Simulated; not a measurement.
## Structure relaxation of MgPt

Method: DFT PBE, scalar-relativistic, plane waves, PAW. Cutoff 420 eV, Γ-centred k mesh, Gaussian smearing, no spin polarisation in the final step.

The start is a database structure of MgPt, space group P2_13 (No. 198).

```
Mg Pt
1.0
     5.04225    0.00000    0.00000
     0.00000    5.04225    0.00000
     0.00000    0.00000    5.04225
Mg Pt
4 4
Direct
  0.15571 0.34429 0.65571
  0.34429 0.65571 0.15571
  0.65571 0.15571 0.34429
  0.84429 0.84429 0.84429
  0.85337 0.64663 0.35337
  0.64663 0.35337 0.85337
  0.35337 0.85337 0.64663
  0.14663 0.14663 0.14663
```

Steps on the 8×8×8 mesh (8 atoms). 4 of 5 steps are shown, and the free energy counts from the last. Trial steps that were taken back and renewals of the plane-wave basis can be among the rows.

```tsv
step	ΔF (meV/atom)	V (Å³/atom)	P (GPa)	largest force component (eV/Å)
1	5.3	16.02	3.58	0.045
2	1.5	16.76	-1.66	0.019
3	0.1	16.52	-0.09	0.010
5	0.0	16.50	-0.01	0.003
```

A final relaxation ran on a 8×8×8 mesh. The relaxed crystal, P2_13 (No. 198):

```
Mg Pt
1.0
     5.09162    0.00000    0.00000
     0.00000    5.09162    0.00000
     0.00000    0.00000    5.09162
Mg Pt
4 4
Cartesian
  0.7917 1.7541 3.3375
  1.7541 3.3375 0.7917
  3.3375 0.7917 1.7541
  4.2999 4.2999 4.2999
  4.3405 3.2970 1.7947
  3.2970 1.7947 4.3405
  1.7947 4.3405 3.2970
  0.7512 0.7512 0.7512
```

For MgPt, the volume per atom is 16.50 Å³, the density is 11.04 g/cm³ and the energy over the elements is -0.70 eV/atom. The gap on the 8×8×8 mesh is 0 eV (a metal).

Energies over the elements count from the elements' standard structures at the same level, with no empirical corrections.

The final run used a 8×8×8 mesh on its 8-atom cell and 0.10 eV smearing. The k mesh leaves about 4 meV/atom of noise in metals. Spin–orbit coupling is left out.

Symmetry constrained the relaxation, so the result can be a saddle point.

Cost: 2 runs of about 2.6 core-minutes in all, on Intel Xeon Platinum 8375C (Ice Lake) (shared hosts).